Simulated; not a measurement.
How the vibrations of Sn₂Ir change with volume

Method: DFT LDA, scalar-relativistic, plane waves, PAW. Plane waves to 420 eV; Γ-centred k mesh 12×12×12; Fermi-Dirac smearing of 0.15 eV. No spin polarisation. Phonons by linear response, acoustic sum rule imposed.

Equilibrium structure at this level:
```cif
data_structure
_symmetry_space_group_name_H-M 'P 1'
_symmetry_Int_Tables_number 1
_cell_length_a 4.4589
_cell_length_b 4.4589
_cell_length_c 4.4589
_cell_angle_alpha 60.000
_cell_angle_beta 60.000
_cell_angle_gamma 60.000
_cell_volume 62.69
loop_
_atom_site_label
_atom_site_type_symbol
_atom_site_fract_x
_atom_site_fract_y
_atom_site_fract_z
_atom_site_occupancy
Sn1 Sn 0.25000 0.25000 0.25000 1
Sn2 Sn 0.75000 0.75000 0.75000 1
Ir1 Ir 0.00000 0.00000 0.00000 1
```

In a metal, frequencies depend on the k mesh and the smearing, soft modes most. Spin–orbit coupling is left out, which can shift energies with elements as heavy as these.

Cells at 0.98 and 1.02 times the equilibrium volume were relaxed in shape and atoms as far as symmetry leaves them free; γ = −d ln ν / d ln V, modes matched by rank.

Question: Give the optical frequencies at Γ (cm⁻¹) at the three volumes and the mode Grüneisen parameters.

Answer:
```json
{"0.98 V": "155", "V": "147", "1.02 V": "140", "γ": "2.64", "degeneracy": "3"}
{"0.98 V": "158", "V": "151", "1.02 V": "145", "γ": "2.14", "degeneracy": "3"}
```

Question: What pressures hold the two strained cells, and what bulk modulus follows?

Answer: 2.86 GPa at 0.98 V and -2.53 GPa at 1.02 V, so B = −dP/d ln V ≈ 135 GPa.

Wall-clock times, where recorded: LDA single point (2 runs, 3 atoms), 6.6 to 8.8 s each; LDA cell relaxation (3 atoms), 24 s; LDA phonon run (3 runs), 80 to 89 s each. They ran on one thread of Arm Neoverse V1 or Arm Neoverse V2. Launch command: `dft run input.yaml --threads 1 --pin off --max-ram 3072MiB --backend cpu --events-out ev --progress --plain --runs-dir out`. The times give a sense of scale, and aren't a controlled comparison. The hosts were shared with other jobs. The program was a development build.
